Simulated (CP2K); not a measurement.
Crystal: ScIn3.

```xyz
4
Lattice="4.4600 0.0000 0.0000 0.0000 4.4600 0.0000 0.0000 0.0000 4.4600" Properties=species:S:1:pos:R:3 pbc="T T T"
In    2.2300    2.2300    0.0000
In    2.2300    0.0000    2.2300
In    0.0000    2.2300    2.2300
Sc    0.0000    0.0000    0.0000
```

| Item | Value |
| --- | --- |
| Program | CP2K 2026.2 |
| Task | single point |
| Functional | PBE |
| Potentials or basis | POTENTIAL_UZH In GTH-PBE-q13, Sc GTH-PBE-q11; TZVP-MOLOPT-PBE-GTH basis |
| Density cutoff | 6123 eV |
| k mesh | 6 × 6 × 6 |
| Occupations | fermi-dirac, width 0.05 eV |
| Spin | no spin polarisation |

On this cell: pressure 3.8 GPa; largest force zero by symmetry; band gap on the k mesh none (metal or under the smearing width).

The same run follows on a disturbed copy (atoms moved at random, drawn with an rms of 0.05 Å):

```
In Sc
1.0
     4.46000    0.00000    0.00000
     0.00000    4.46000    0.00000
     0.00000    0.00000    4.46000
In Sc
3 1
Cartesian
  2.2504 2.2018 -0.0511
  2.2598 0.0068 2.2340
  -0.0065 2.2792 2.2441
  -0.0056 -0.0170 0.0763
```

Problem. What changes?

Solution. The energy (extrapolated to zero smearing) moves by +8.0 meV/atom; pressure 3.9 GPa; largest force 0.386 eV/Å; band gap on the k mesh none (metal or under the smearing width).

Forces in eV/Å, atoms in the order of the input:
```
In  -0.146  0.057  0.284
In  -0.181  0.024  0.039
In   0.165 -0.223  0.005
Sc   0.159  0.134 -0.325
```

Stress tensor (GPa, compression positive):
```
 3.88 -0.04 -0.10
-0.04  3.90 -0.08
-0.10 -0.08  4.00
```

Caveats: the basis of atomic orbitals isn't converged, which shifts pressures, moduli and gaps.

Of two timed runs behind this (PBE single point; inputs of 4 atoms), the shorter needed 3.1 min of wall time and the longer 4.3 min, on one thread of Arm Neoverse N1. Launch command: `OMP_NUM_THREADS=1 cp2k.psmp -i scin3_scf.inp -o scin3_scf.out`. The hosts were shared with other jobs.
